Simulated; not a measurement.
Runs of the program on TaSe2. It takes space group P-3m1 (No. 164, trigonal). The conventional cell has a = 3.510 Å, b = 3.510 Å, c = 6.600 Å, α = 90.00°, β = 90.00°, γ = 120.00°. Ta (site symmetry -3m) is surrounded by 6 Se at 2.60 Å. Se (site symmetry 3m) is surrounded by 3 Ta at 2.60 Å. The cell is a database's computed one.

```csv
task,level,potentials or basis,spin,cell,cutoff (eV),points for each segment of the path,pressure (GPa),V0 of scaled cells (Å³/atom),B0 (GPa)
relaxation of cell and atoms,rPW86-PBE+rVV10,built-in PAW,off,relaxed,420,-,0.0,-,-
band structure,PBEsol,built-in PAW,"SOC, no magnetisation",as given,420,14,(b),-,-
equation of state,PBEsol,PseudoDojo PBEsol,off,as given,1170,-,-,22.89,107
equation of state,revPBE,built-in PAW,off,as given,420,-,-,24.15,95
equation of state,PBE,built-in PAW polarizable,off,as given,420,-,-,(a),99
```

Alike in all rows: k mesh 9 × 9 × 4; smearing fermi-dirac 0.05 eV.

Problem. Fill in the values left out.

Solution. (a) 23.76; (b) -2.7.

Caveats: this functional lacks dispersion, which binds the layers, so the pressure and a relaxed spacing across them are unreliable (some runs); the cell was scaled at fixed shape and fractional positions, which overstates the stiffness of a crystal with free parameters, most of all of layers and chains (some runs); the PAW data sets come from PBE, with cores solved anew for the run's functional, which leaves a small shift of forces and pressure (some runs); the plane-wave basis is chosen anew once the cell has moved, so the energies of steps on either side of that aren't comparable (some runs); the potentials were made for another functional, which shifts forces and pressure (some runs).

Run times: 5 timed runs behind this (inputs of 3 atoms) needed 11 to 36 s of wall time each (median 11 s), on 2 threads of Intel Xeon Platinum 8581C (Emerald Rapids). Of these: PBE equation of state, 11 s; revPBE equation of state, 11 s; PBEsol band structure with spin-orbit coupling, 22 s; PBEsol equation of state, 36 s. The times give a sense of scale, and aren't a controlled comparison. The hosts were shared with other jobs. The program was a development build.
